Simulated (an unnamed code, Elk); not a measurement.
## Core levels of YbAg

```yaml
crystal:
  lattice:
    - [3.67870, 0.00000, 0.00000]
    - [0.00000, 3.67870, 0.00000]
    - [0.00000, 0.00000, 3.67870]
  atoms:
    - { symbol: Yb, position: [0.50000, 0.50000, 0.50000] }
    - { symbol: Ag, position: [0.00000, 0.00000, 0.00000] }
```

Atom numbers follow the list: Yb1, Ag2.

The cell is COD entry 2310067, as deposited and not checked against the literature; nothing was relaxed.

Where the f shell is localised, expect the real compound to differ from this run without U.

Method: DFT, PBE, all-electron APW+lo, Dirac cores, scalar-relativistic bands (Elk 11.2.3 with local patches).

The runs use a Γ-centred 9×9×9 k mesh, Fermi–Dirac smearing of 0.0272 eV, R·Kmax = 8 on the mean sphere radius, lmax = 10, no spin polarisation; the unnamed code's LAPW agrees with Elk's plain run of this crystal in finding no gap (where the two part, Elk's levels and gaps are left out).

Levels are Kohn–Sham eigenvalues in eV below the Fermi level. Cores are solved by the Dirac equation on point nuclei, without Breit or QED terms; the bands are scalar-relativistic. These are initial-state values: measured binding energies are usually larger (except deep s levels of the heaviest atoms), while splittings and shifts carry over better.

Yb1 (sphere radius 2.80 bohr, 68.28 e inside): 1s 61166.8, 2s 10354.9, 2p1/2 9875.5, 2p3/2 8828.3, 3s 2332.2, 3p1/2 2120.9, 3p3/2 1898.66, 3d3/2 1539.55, 3d5/2 1491.00, 4s 456.92, 4p1/2 371.44, 4p3/2 321.10, 4d3/2 180.64, 4d5/2 171.47
Ag2 (sphere radius 2.60 bohr, 45.96 e inside): 1s 25313.7, 2s 3724.2, 2p1/2 3460.6, 2p3/2 3285.3, 3s 680.77, 3p1/2 575.95, 3p3/2 545.00, 3d3/2 359.49, 3d5/2 353.26

Question: What are the spin–orbit splittings of the core shells of Yb1?

Answer: 2p 1047.2 eV, 3p 222.2 eV, 3d 48.5 eV, 4p 50.3 eV, 4d 9.2 eV.

Shifts from these values (positive: deeper below the Fermi level) under changes of the run:

```json
{"change": "functional revPBE", "Yb1 1s (eV)": "+1.64", "Yb1 4d5/2 (eV)": "+0.02", "Ag2 1s (eV)": "+1.08", "Ag2 3d5/2 (eV)": "-0.02"}
{"change": "volume scaled by 1.03", "Yb1 1s (eV)": "0.00", "Yb1 4d5/2 (eV)": "-0.01", "Ag2 1s (eV)": "-0.05", "Ag2 3d5/2 (eV)": "-0.06"}
{"change": "functional AM05", "Yb1 1s (eV)": "?", "Yb1 4d5/2 (eV)": "?", "Ag2 1s (eV)": "-29.44", "Ag2 3d5/2 (eV)": "+0.06"}
{"change": "volume scaled by 0.97", "Yb1 1s (eV)": "0.00", "Yb1 4d5/2 (eV)": "+0.01", "Ag2 1s (eV)": "+0.06", "Ag2 3d5/2 (eV)": "+0.07"}
```

Question: What belongs in the row "functional AM05", column "Yb1 1s (eV)"?

Answer: -50.40.

Question: Fill in "Yb1 4d5/2 (eV)" for the row "functional AM05".

Answer: -0.32.

Wall-clock times with 2 atoms in the input: unnamed code, 40 s, on one thread of Arm Neoverse N1 (where recorded). Some hosts were shared with other jobs. The unnamed code was a development build.
